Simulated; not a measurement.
## Li3YBr6: Electrostatic potentials at the Li nuclei

Cell: a Materials Project structure (computed, not necessarily an observed phase), atoms as given.

```
CELL_PARAMETERS angstrom
3.49448 -5.99297 0.00000
3.49448 5.99297 0.00000
-2.25078 0.00000 13.21088
ATOMIC_POSITIONS crystal
Li 0.83977 0.67941 0.00054
Li 0.90758 0.09242 0.25000
Li 0.32059 0.16023 0.49946
Li 0.67941 0.83977 0.50054
Li 0.09242 0.90758 0.75000
Li 0.16023 0.32059 0.99946
Y 0.50000 0.00000 0.00000
Y 0.00000 0.50000 0.50000
Br 0.87792 0.36584 0.11913
Br 0.55552 0.71523 0.12100
Br 0.20057 0.04010 0.11877
Br 0.95990 0.79943 0.38123
Br 0.28477 0.44448 0.37900
Br 0.63416 0.12208 0.38087
Br 0.36584 0.87792 0.61913
Br 0.04010 0.20057 0.61877
Br 0.71523 0.55552 0.62099
Br 0.79943 0.95990 0.88123
Br 0.44448 0.28477 0.87901
Br 0.12208 0.63416 0.88087
```

Atoms are numbered from 1 in the order listed; like atoms form one site, named after its first atom.

Computed with an electronic-structure code: DFT, r2SCAN, plane waves and PAW, scalar-relativistic, 500 eV cutoff, Γ-centred 5×5×2 k-points, Fermi–Dirac smearing 0.02 eV.

The potential at a nucleus is that of all electrons and the other nuclei. A higher potential binds the core electrons more strongly, so differences between sites of one element are the initial-state part of core-level shifts.

(1) Rank the Li sites by the potential at the nucleus, lowest first, and give each against the lowest.
A. atom 1: 6 Br at 2.72–2.96 Å
B. atom 2: 6 Br at 2.76–2.93 Å

Results:

(1) A (0.00 V), B (0.40 V).

Time and hardware: the run behind this (20 atoms in its input) took 2.4 min of wall time on one thread of Arm Neoverse V2. Launch command: `dft run input.yaml --threads 1 --pin off --max-ram 2560MiB --backend cpu --events-out ev --progress --plain --runs-dir out`. The host was shared with other jobs. The program was a development build.
